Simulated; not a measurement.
Crystal: NbW.

```
W Nb
1.0
     1.61743   -2.27363    0.00000
     1.61743    2.27363    0.00000
     0.00000    0.00000    4.59849
W Nb
1 1
Direct
  0.50000 0.50000 0.50000
  0.00000 0.00000 0.00000
```

The cell comes from a database or a generator and needn't be the stable form of this composition.

| Property | Result |
| --- | --- |
| Program | unnamed code |
| Task | single point |
| Functional | PBEsol |
| Potentials or basis | all-electron LAPW, scalar-relativistic |
| Cutoff | 273 eV (chosen from the basis error) |
| Basis error allowed | 0.001 eV/atom |
| k mesh | 10 × 10 × 6 |
| Occupations | fermi-dirac, width 0.05 eV |
| Spin | no spin polarisation |

On this cell: pressure -6.7 GPa; largest force under 0.003 eV/Å; band gap on the k mesh none (metal or under the smearing width).

The same run follows on a disturbed copy (atoms moved at random, drawn with an rms of 0.05 Å):

```
CELL_PARAMETERS angstrom
1.61743 -2.27363 0.00000
1.61743 2.27363 0.00000
0.00000 0.00000 4.59849
ATOMIC_POSITIONS crystal
W 0.49160 0.50511 0.50362
Nb 0.99746 0.01451 0.00311
```

Task: What changes?

Result: The energy (extrapolated to zero smearing) moves by +1.2 meV/atom; pressure -6.7 GPa; largest force 0.188 eV/Å; band gap on the k mesh none (metal or under the smearing width).

Forces in eV/Å, atoms in the order of the input:
```
W    0.179  0.050 -0.025
Nb  -0.179 -0.050  0.025
```

Stress tensor (GPa, compression positive):
```
-7.00 -0.01  0.00
-0.01 -6.53  0.00
 0.00  0.00 -6.59
```

Time and hardware: of two timed runs behind this (PBEsol single point; inputs of 2 atoms), the shorter took 62 s of wall time and the longer 4.6 min, on one thread of Arm Neoverse V1. Launch command: `dft run input.yaml --threads 1 --pin off --max-ram 3072MiB --backend cpu --events-out ev --progress --plain --runs-dir out`. The hosts were shared with other jobs. The program was a development build.
